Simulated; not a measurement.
# Phonon spectrum of ScAl

All numbers below come from DFT PBE, scalar-relativistic, plane waves, PAW. Settings: 420 eV plane-wave cutoff, Γ-centred 16×16×16 mesh, Fermi-Dirac smearing of 0.15 eV. No spin polarisation. Phonons by linear response, acoustic sum rule imposed.

The cell, relaxed at this level:
```xyz
2
Lattice="3.3828 0.0000 0.0000 0.0000 3.3828 0.0000 0.0000 0.0000 3.3828" Properties=species:S:1:pos:R:3 pbc="T T T"
Sc    1.6914    1.6914    1.6914
Al    0.0000    0.0000    0.0000
```

It was relaxed at this level from a Materials Project cell. In a metal, frequencies and elastic constants depend on the k mesh and the smearing, soft modes and shear constants most.

Force constants from linear response on a 4×4×4 q mesh.

Path: Γ–X–M–Γ–R–X | R–M. Only the points of the 4×4×4 mesh were computed; the rest is interpolation, which is rough on so few points. On the mesh no mode is imaginary. Distance along the path (Å⁻¹), then the branches (cm⁻¹, negative for imaginary):
```
0.000  0 0 0 278 278 278
0.116  31 33 33 277 277 278
0.232  62 65 65 274 274 277
0.348  94 94 94 270 270 276
0.464  120 120 125 263 263 273
0.580  143 143 156 255 255 268
0.697  160 160 185 247 247 260
0.813  173 173 210 240 240 248
0.929  178 178 229 233 237 237
1.045  167 177 215 237 239 254
1.161  145 176 193 239 258 272
1.277  122 169 173 241 278 288
1.393  99 143 170 244 295 302
1.509  79 114 168 248 310 314
1.625  62 85 166 251 321 323
1.741  51 59 165 253 328 329
1.857  46 46 165 254 330 330
2.022  48 74 166 252 324 328
2.186  50 120 165 250 305 322
2.350  50 160 164 249 274 313
2.514  47 146 196 239 254 303
2.678  42 121 172 243 262 293
2.842  32 88 119 262 271 285
3.007  18 46 61 274 276 280
3.171  0 0 0 278 278 278
3.372  37 37 79 271 279 279
3.573  70 70 150 250 280 280
3.774  99 99 188 241 282 282
3.975  127 127 163 276 282 282
4.176  140 155 155 281 281 302
4.377  151 184 184 276 276 305
4.578  190 210 210 268 268 286
4.779  222 222 222 262 262 262
4.944  202 203 221 260 276 277
5.108  165 174 217 253 293 296
5.272  126 154 210 245 301 308
5.436  97 149 200 239 300 309
5.600  96 160 190 236 289 301
5.764  122 181 183 235 270 285
5.928  157 179 207 236 246 262
6.093  178 178 229 233 237 237
6.093  222 222 222 262 262 262
6.209  211 211 221 262 270 270
6.325  188 188 218 260 285 285
6.441  161 161 212 258 298 298
6.557  133 133 202 257 310 310
6.673  104 104 190 255 319 319
6.789  78 78 178 254 325 325
6.905  56 56 169 254 329 329
7.021  46 46 165 254 330 330
```

Time and hardware: the PBE phonon run behind this needed 29 min of wall time on one thread of Arm Neoverse V2, with a peak memory of 2 GiB. Command: `dft run input.yaml --threads 1 --pin off --max-ram 2560MiB --backend cpu --events-out ev --progress --plain --runs-dir out`. The host was shared, and the program was a development build.
